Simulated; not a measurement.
## A series in volume per atom on CdTe

Periodic Kohn-Sham DFT of a crystal at fixed atoms; pressure and stress are positive in compression; the energy is the free energy less that of spherical unpolarised free atoms; site moments are those in the method's own spheres, positive along +z. The results are calculated, by an electronic-structure code.

Cell of the first row (space group Cmcm, No. 63):
```
CdTe
1.0
      3.0027    -3.0314     0.0000
      3.0027     3.0314     0.0000
      0.0000     0.0000     5.9663
Cd Te
2 2
Direct
  0.27703 0.72297 0.75000
  0.72297 0.27703 0.25000
  0.76614 0.23386 0.75000
  0.23386 0.76614 0.25000
```

Settings of every row: method frozen-core PAW; functional PBE; relativity scalar; k mesh 9x9x6; filling fermi-dirac; smearing width 0.05 eV; wave cutoff 420 eV; paw set soft_2.

Atom start moment: 0 on all atoms.

Limits: no spin-orbit coupling on heavy atoms; the cell comes from a prototype or a list of computed structures and needn't be the stable phase.

```csv
row,volume per atom (Å³),pressure (GPa)
1,27.154,2.998
2,27.732,1.779
3,28.31,0.697
4,28.599,?
5,28.888,-0.264
6,29.176,-0.702
7,29.465,-1.115
8,30.043,-1.87
9,30.621,-2.535
```

Question: what pressure should row 4 give?

Worked fit of pressure. Take u = (V_r/V)^(2/3) − 1 with V_r = 29.032 Å³ an atom, which is twice the finite (Eulerian) strain; such expansions in the strain, on which the Birch-Murnaghan equation of state is built, carry the rest volume and the bulk modulus. The shown rows have u = 0.04559, 0.03101, 0.01693, 0.00332, -0.00329, -0.00982, -0.02256, -0.0349. Least squares give pressure = −0.4865 + 66.154 × u + 218.63 × u² + 147 × u³ GPa; a parabola predicts inner rows, each left out in turn, worse (root mean square 0.0025 against 0.00067 GPa). The rows lie off it by 0.000, -0.001, 0.000, 0.000, 0.000, 0.000, -0.001, 0.000. The pressure vanishes at u = 0.0072, or V = 28.72 Å³ an atom, and there the bulk modulus at fixed shape and fractions is B = −V dP/dV = (2/3)(1 + u) dP/du = 46.5 GPa. Letting shape and atoms relax would as a rule lower it, by much in layered, chain or molecular crystals. The withheld row has u = 0.01007, so the fit gives −0.4865 + 66.154 × (0.01007) + 218.63 × (0.01007)² + 147 × (0.01007)³ = 0.202 GPa.

The calculation gave 0.202 GPa. The fit meets it to the printed digit.

Time and hardware: 9 timed runs behind this (inputs of 4 atoms) took 11 to 51 s of wall time each (median 13 s), on one thread of Intel Xeon 6975P-C (Granite Rapids), where recorded. Some hosts were shared with other jobs. The program was a development build.
